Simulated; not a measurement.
SiO$_{2}$ at several levels of theory

One geometry, relaxed with PBE, and single points on it; plane waves with PAW potentials, scalar-relativistic unless the row names spin-orbit coupling. No spin polarisation. Meshes are on the primitive cell of 9 atoms. Gaps are the least over mesh and band path; pressure is positive in compression. Smearing is Gaussian, 0.02 eV.

```
Si O
1.0
     5.01843    0.00000    0.00000
    -2.50922    4.34609    0.00000
     0.00000    0.00000    5.50950
Si O
3 6
Direct
  0.00000 0.47642 0.33333
  0.52358 0.52358 0.00000
  0.47642 0.00000 0.66667
  0.15837 0.74396 0.53898
  0.58559 0.84163 0.87232
  0.25604 0.41441 0.20565
  0.41441 0.25604 0.79435
  0.84163 0.58559 0.12768
  0.74396 0.15837 0.46102
```

```tsv
level	cutoff (eV)	k mesh	gap (eV)	pressure (GPa)	rough cost with bands (core-min)
PBE	420	6×6×4	5.68	0.0	3
```

Question: What do r2SCAN, LDA give on the same cell?

Answer:
```tsv
level	cutoff (eV)	k mesh	gap (eV)	pressure (GPa)	rough cost with bands (core-min)
r2SCAN	500	6×6×4	6.33	-5.2	4
LDA	420	6×6×4	5.45	-6.8	3
```

Hardware for the timed runs behind this: 2 threads of Intel Xeon Platinum 8175M (Skylake/Cascade Lake). The hosts were shared, and the program was a development build.
